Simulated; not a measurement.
F-43m: 4 crystals compared

All 4 crystals share space group F-43m (No. 216) and the same kinds of sites, 2 atoms in the primitive cell. They are database entries and needn't be the stable phases. The set is a selection: crystals with an unstable lattice, a very soft shear in a metal or doubtful stress slopes were left out. Cells are relaxed by PAW under the functional.

Quantity: elastic moduli (Hill averages, relaxed ions; θ_D from sound speeds over directions). Level: r²SCAN, all-electron LAPW, scalar-relativistic.

```csv
crystal,cell (conventional),k mesh,smearing (eV),B (GPa),G (GPa),C11 (GPa),C44 (GPa),ν,θ_D (K)
CdS,a = 5.879 Å,8×8×8,none,60.4,17.2,72.8,25.9,0.370,215
CdTe,a = 6.556 Å,6×6×6,none,?,?,?,?,?,?
BeSe,a = 5.162 Å,8×8×8,none,79.8,57.0,135,70.7,0.212,464
HgSe,a = 6.183 Å,12×12×12,0.10,50.2,13.6,59.6,21.1,0.375,141
```

Question: What did the calculation give for CdTe?

Answer: B = 40.5 GPa, G = 14.1 GPa, C11 = 51.8 GPa, C44 = 19.9 GPa, ν = 0.344, θ_D = 159 K.

Caveats: constants at zero field, no piezoelectric stiffening (CdS, CdTe, BeSe); the gap is closed or tiny at this level, so small that the run used smearing; responses move with mesh and smearing (HgSe); no spin-orbit coupling on heavy atoms (HgSe); the softest shear constant rests on one k mesh, and a soft shear can herald a distortion on cooling (HgSe).

Run times: 4 timed runs behind this (r2SCAN elastic-constant; inputs of 2 atoms) took 2.5 to 37 min of wall time each, on one thread of Arm Neoverse V2 or Intel Xeon Platinum 8488C (Sapphire Rapids). Launch command: `dft run input.yaml --threads 1 --pin off --max-ram 2560MiB --backend cpu --events-out ev --progress --plain --runs-dir out`. The hosts were shared, and the program was a development build.
